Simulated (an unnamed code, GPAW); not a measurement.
# NaAsF6 with GLLB-SC from a Python script

These are simulated results from GPAW 26.7.0, not measurements. The cell began as a database structure and was relaxed with r2SCAN in plane waves (unnamed code). It may be hypothetical. All runs are without spin polarisation.

Space group Fm-3m (No. 225), cubic; a = 8.008 Å in the conventional setting, 16.05 Å³ an atom. Na has 6 F at 2.27 Å; As has 6 F at 1.74 Å; F has 1 As at 1.74 Å and 1 Na at 2.27 Å.

GLLB-SC is a model potential. Its fundamental gap is the Kohn-Sham gap plus a derivative discontinuity, which the script evaluates at the band edges among the listed k points. Its total energy isn't variational and serves nothing here.

The script, run.py:

```python
import json
from ase import Atoms
from gpaw import GPAW, PW, FermiDirac

atoms = Atoms(['Na', 'As', 'F', 'F', 'F', 'F', 'F', 'F'],
              cell=[[0.0, 4.00389583, 4.00389583], [4.00389583, 0.0, 4.00389583], [4.00389583, 4.00389583, 0.0]],
              scaled_positions=[[0.5, 0.5, 0.5], [0.0, 0.0, 0.0], [0.783211665, 0.783211665, 0.216788335], [0.216788335, 0.783211665, 0.216788335], [0.783211665, 0.216788335, 0.216788335], [0.216788335, 0.216788335, 0.783211665], [0.783211665, 0.216788335, 0.783211665], [0.216788335, 0.783211665, 0.783211665]],
              pbc=True)
calc = GPAW(mode=PW(400), xc='GLLBSC', kpts={'size': (4, 4, 4), 'gamma': True},
            occupations=FermiDirac(0.02), maxiter=100, legacy_gpaw=True, txt='gpaw.txt')
atoms.calc = calc
res = {'energy': atoms.get_potential_energy(force_consistent=True)}
res['electrons'] = calc.get_number_of_electrons()
res['k'] = calc.get_ibz_k_points().tolist()
res['levels'] = [calc.get_eigenvalues(kpt=i).tolist() for i in range(len(res['k']))]
points = [[0.0, 0.0, 0.0], [0.5, 0.0, 0.5], [0.625, 0.25, 0.625], [0.375, 0.375, 0.75], [0.5, 0.5, 0.5], [0.5, 0.25, 0.75], [-0.020833, -0.020833, 0.0]]
bands = calc.fixed_density(kpts=points, symmetry='off', nbands=round(res['electrons']) // 2 + 6, convergence={'bands': -2}, txt='bands.txt')
res['points'] = [bands.get_eigenvalues(kpt=i).tolist() for i in range(len(points))]
homo, lumo = bands.get_homo_lumo()
potential = calc.hamiltonian.xc.response.calculate_discontinuity_potential(homo, lumo)
res['discontinuity'] = bands.hamiltonian.xc.response.calculate_discontinuity(potential)
json.dump(res, open('results.json', 'w'))
print('free energy (eV):', round(res['energy'], 5))
```

Command: `python run.py`.

The log gpaw.txt, trimmed of paths, versions and times, then the last line on the terminal. An iter line gives the energy in eV and the logarithms of the changes of orbitals (plane waves alone) and density (c: converged):

```
___ ___ ___ _ _ _
 |   |   |_  | | | |

 | | | | | . | | | |

 |__ |  _|___|_____|  26.7.0
 |___|_|

Input parameters:
  kpts: {gamma: True,
         size: (4, 4, 4)}
  maxiter: 100
  mode: {ecut: 400.0,
         name: pw}
  occupations: {fixmagmom: False,
                name: fermi-dirac,
                width: 0.02}
  xc: GLLBSC

System changes: positions, numbers, cell, pbc, initial_charges, initial_magmoms

Initialize ...

species:
  Na:
    name:    Sodium
    Z:       11.0
    valence: 7
    core:    4
    charge:  0.0  # [|e|]
    compensation charges:
      type: gauss
      rc: 0.37  # [Å]
      lmax: 2
    cutoffs:
      filter: 2.17  # [Å]
      core: 2.51  # [Å]
    projectors
    | kind |    occ | energy [eV] | rcut [Å] |

    |------|--------|-------------|----------|

    |   3s |  1.000 |      -3.912 |    1.201 |

    |   2p |  6.000 |     -30.109 |    1.217 |

    |   3p |  0.000 |      -2.230 |    1.217 |

    |    s |        |      23.299 |    1.201 |

    |    d |        |       0.000 |    1.238 |

    Using partial waves for Na as LCAO basis

  As:
    name:    Arsenic
    Z:       33.0
    valence: 5
    core:    28
    charge:  0.0  # [|e|]
    compensation charges:
      type: gauss
      rc: 0.33  # [Å]
      lmax: 2
    cutoffs:
      filter: 1.87  # [Å]
      core: 2.96  # [Å]
    projectors
    | kind |    occ | energy [eV] | rcut [Å] |

    |------|--------|-------------|----------|

    |   4s |  2.000 |     -16.478 |    1.058 |

    |   4p |  3.000 |      -7.456 |    1.058 |

    |    s |        |      10.734 |    1.058 |

    |    p |        |      19.755 |    1.058 |

    |    d |        |       0.000 |    1.058 |

    Using partial waves for As as LCAO basis

  F:
    name:    Fluorine
    Z:       9.0
    valence: 7
    core:    2
    charge:  0.0  # [|e|]
    compensation charges:
      type: gauss
      rc: 0.20  # [Å]
      lmax: 2
    cutoffs:
      filter: 1.14  # [Å]
      core: 0.74  # [Å]
    projectors
    | kind |    occ | energy [eV] | rcut [Å] |

    |------|--------|-------------|----------|

    |   2s |  2.000 |     -36.122 |    0.635 |

    |   2p |  5.000 |     -16.598 |    0.635 |

    |    s |        |      -8.911 |    0.635 |

    |    p |        |      10.613 |    0.635 |

    |    d |        |       0.000 |    0.635 |

    Using partial waves for F as LCAO basis

Reference energy: -82099.582388  # eV

Spin-paired calculation

Convergence criteria:
 Maximum [total energy] change in last 3 cyles: 0.0005 eV / valence electron
 Maximum integral of absolute [dens]ity change: 0.0001 electrons / valence electron
 Maximum integral of absolute [eigenst]ate change: 4e-08 eV^2 / valence electron
 Maximum number of scf [iter]ations: 100
 (Square brackets indicate name in SCF output, whereas a 'c' in
 the SCF output indicates the quantity has converged.)

Symmetries present (total): 48

  ( 1  0  0)  ( 1  0  0)  ( 1  0  0)  ( 1  0  0)  ( 1  0 -1)  ( 1  0 -1)
  ( 1  0 -1)  ( 1 -1  0)  ( 0  1  0)  ( 0  0  1)  ( 1  0  0)  ( 1 -1  0)
  ( 1 -1  0)  ( 1  0 -1)  ( 0  0  1)  ( 0  1  0)  ( 1 -1  0)  ( 1  0  0)

  ( 1  0 -1)  ( 1  0 -1)  ( 1 -1  0)  ( 1 -1  0)  ( 1 -1  0)  ( 1 -1  0)
[... 19 lines left out ...]
  (-1  1  0)  (-1  1  0)  (-1  1  0)  (-1  1  0)  (-1  0  1)  (-1  0  1)
  ( 0  1  0)  ( 0  1 -1)  (-1  0  1)  (-1  0  0)  ( 0  0  1)  ( 0 -1  1)
  ( 0  1 -1)  ( 0  1  0)  (-1  0  0)  (-1  0  1)  ( 0 -1  1)  ( 0  0  1)

  (-1  0  1)  (-1  0  1)  (-1  0  0)  (-1  0  0)  (-1  0  0)  (-1  0  0)
  (-1  1  0)  (-1  0  0)  ( 0  0 -1)  ( 0 -1  0)  (-1  1  0)  (-1  0  1)
  (-1  0  0)  (-1  1  0)  ( 0 -1  0)  ( 0  0 -1)  (-1  0  1)  (-1  1  0)

64 k-points: 4 x 4 x 4 Monkhorst-Pack grid + [1/8,1/8,1/8]
8 k-points in the irreducible part of the Brillouin zone
       k-points in crystal coordinates                weights
   0:     0.00000000    0.00000000    0.00000000          1/64
   1:     0.25000000    0.25000000    0.00000000          6/64
   2:     0.25000000    0.25000000    0.25000000          8/64
   3:     0.50000000    0.25000000   -0.25000000          6/64
   4:     0.50000000    0.25000000    0.25000000         12/64
   5:     0.50000000    0.50000000    0.00000000          3/64
   6:     0.50000000    0.50000000    0.25000000         24/64
   7:     0.50000000    0.50000000    0.50000000          4/64

Wave functions: Plane wave expansion
  Cutoff energy: 400.000 eV
  Number of coefficients (min, max): 2277, 2346
  Pulay-stress correction: 0.000000 eV/Ang^3 (de/decut=0.000000)
  Using FFTW library
  ScaLapack parameters: grid=1x1, blocksize=None
  Wavefunction extrapolation:
    Improved wavefunction reuse through dual PAW basis

Occupation numbers: Fermi-Dirac:
  width: 0.0200  # eV

Eigensolver
   Davidson(niter=2)

Densities:
  Coarse grid: 27*27*27 grid
  Fine grid: 54*54*54 grid
  Total Charge: 0.000000

Density mixing:
  Method: separate
  Backend: msr1
  Linear mixing parameter: 0.05
  old densities: 10
  Width of damping distribution: 1.1
  Damping of long wavelength oscillations: 20

Hamiltonian:
  XC and Coulomb potentials evaluated on a 54*54*54 grid
  Using the GLLBSC Exchange-Correlation functional
  External potential:
    NoExternalPotential

XC parameters: GLLBSC functional being used consists of
  -----------------------------------------------------------------------
  | Weight | Module     | Description                                   |

  -----------------------------------------------------------------------
  |  1.000 | SCREENING  | GGA_X_PBE_SOL with 2 nearest neighbor stencil |

  |  1.000 | RESPONSE   | eps=0.0500 eV                                 |

  |  1.000 | XC         | GGA_C_PBE_SOL with 2 nearest neighbor stencil |

  -----------------------------------------------------------------------

Total number of cores used: 1

Number of atoms: 8
Number of atomic orbitals: 35
Number of bands in calculation: 35
Number of valence electrons: 54
Bands to converge: occupied

... initialized

Initializing position-dependent things.

Density initialized from atomic densities
Creating initial wave functions:
  35 bands from LCAO basis set
Positions:
   0 Na     4.003896    4.003896    4.003896    ( 0.0000,  0.0000,  0.0000)
   1 As     0.000000    0.000000    0.000000    ( 0.0000,  0.0000,  0.0000)
   2 F      4.003896    4.003896    6.271796    ( 0.0000,  0.0000,  0.0000)
   3 F      4.003896    1.735996    4.003896    ( 0.0000,  0.0000,  0.0000)
   4 F      1.735996    4.003896    4.003896    ( 0.0000,  0.0000,  0.0000)
   5 F      4.003896    4.003896    1.735996    ( 0.0000,  0.0000,  0.0000)
   6 F      4.003896    6.271796    4.003896    ( 0.0000,  0.0000,  0.0000)
   7 F      6.271796    4.003896    4.003896    ( 0.0000,  0.0000,  0.0000)

Unit cell:
           periodic     x           y           z      points  spacing
  1. axis:    yes    0.000000    4.003896    4.003896    27     0.1712
  2. axis:    yes    4.003896    0.000000    4.003896    27     0.1712
  3. axis:    yes    4.003896    4.003896    0.000000    27     0.1712

  Lengths:   5.662364   5.662364   5.662364
  Angles:   60.000000  60.000000  60.000000

Effective grid spacing dv^(1/3) = 0.1868

iter:   1   -41.028790
iter:   2   -41.378580   -1.84  -1.02
iter:   3   -28.997679   -0.03  -1.04
iter:   4   -29.993819   -0.74  -1.00
iter:   5   -29.880006   -1.28  -1.61
iter:   6   -28.956675   -2.50  -1.77
iter:   7   -28.218046   -2.25  -2.24
iter:   8   -28.570785   -3.27  -2.28
iter:   9   -28.638962   -4.01  -3.22
iter:  10   -28.604682   -5.50  -3.18
iter:  11   -28.593973   -5.64  -3.61
iter:  12   -28.593054c  -6.65  -4.29c
iter:  13   -28.592681c  -7.74c -5.31c

Converged after 13 iterations.

Energy contributions relative to reference atoms: (reference = -82099.582388)

Kinetic:        +11.659979
Potential:       +2.001159
External:        +0.000000
XC:             -43.727104
Entropy (-ST):   -0.000000
Local:           +1.473285
SIC:             +0.000000
--------------------------
Free energy:    -28.592681
Extrapolated:   -28.592681

GLLBSC response reference energy: -7.64861 eV (from HOMO)

Showing only first 2 kpts
 Kpt  Band  Eigenvalues  Occupancy
  0    25     -7.65438    2.00000
  0    26     -7.64828    2.00000
  0    27     -0.31541    0.00000
  0    28      4.60281    0.00000

  1    25     -7.77393    2.00000
  1    26     -7.66806    2.00000
  1    27     -0.00394    0.00000
  1    28      4.81276    0.00000

Fermi level: -4.80698

Gap: 7.333 eV
Transition (v -> c):
  (s=0, k=0, n=26, [0.00, 0.00, 0.00]) -> (s=0, k=0, n=27, [0.00, 0.00, 0.00])
No difference between direct/indirect transitions

free energy (eV): -28.59268
```

The gap in the log is over the mesh alone; results.json adds the listed points. GLLB-SC gives a gap of 9.60 eV (7.328 eV Kohn-Sham over the listed points plus 2.274 eV discontinuity). On the same cell, plane-wave PBE (unnamed code, 6×6×6 k points and the special points) gives a gap of 5.64 eV and r2SCAN a gap of 6.55 eV; on shared hosts these took about 5.2 and 13 core-seconds on the 8-atom cell. Semilocal gaps usually lie below measured ones.

Spin-orbit coupling is left out.
